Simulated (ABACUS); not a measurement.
Crystal: MnSe.

```
Se Mn
1.0
     0.00000    2.91000    2.91000
     2.91000    0.00000    2.91000
     2.91000    2.91000    0.00000
Se Mn
1 1
Direct
  0.75000 0.75000 0.75000
  0.00000 0.00000 0.00000
```

* Program: ABACUS 3.10.1
* Task: single point
* Functional: PBE
* Potentials or basis: PseudoDojo NC SR 0.4.1 PBE standard
* Cutoff: 1320 eV
* Density cutoff: 5279 eV
* Basis: plane waves
* k mesh: 8 × 8 × 8
* Occupations: fermi-dirac, width 0.05 eV
* Spin: collinear spin, ferromagnetic start
* Starting moments: [0.0, 4.0] μB

On this cell: pressure 3.1 GPa; largest force zero by symmetry; net moment 4.92 μB per cell; band gap on the k mesh none (metal or under the smearing width).

The same run follows on a disturbed copy (atoms moved at random, drawn with an rms of 0.05 Å):

```xyz
2
Lattice="0.0000 2.9100 2.9100 2.9100 0.0000 2.9100 2.9100 2.9100 0.0000" Properties=species:S:1:pos:R:3 pbc="T T T"
Se    4.4156    4.3468    4.3783
Mn    0.0541   -0.0025   -0.0437
```

Question: What changes?

Answer: The energy (extrapolated to zero smearing) moves by +4.9 meV/atom; pressure 3.2 GPa; largest force 0.333 eV/Å; net moment 4.93 μB per cell; band gap on the k mesh none (metal or under the smearing width).

Forces on the atoms (eV/Å):
```
Se   0.038  0.092 -0.318
Mn  -0.038 -0.092  0.318
```

Stress tensor (GPa, compression positive):
```
 3.27  1.40 -0.40
 1.40  3.26 -0.14
-0.40 -0.14  3.15
```

Caveats: a cell with one magnetic atom can't hold antiferromagnetic order, which such compounds often take; semilocal functionals often make such compounds metallic where correlation or magnetic order opens a gap, which also shifts bond lengths.

Of two timed runs behind this (PBE single point; inputs of 2 atoms), the shorter took 27 s of wall time and the longer 3.5 min, on 4 MPI ranks of AMD EPYC 9R45 (Zen 5). Launch command: `OMP_NUM_THREADS=1 mpirun -np 4 abacus > log`. The hosts were shared with other jobs.
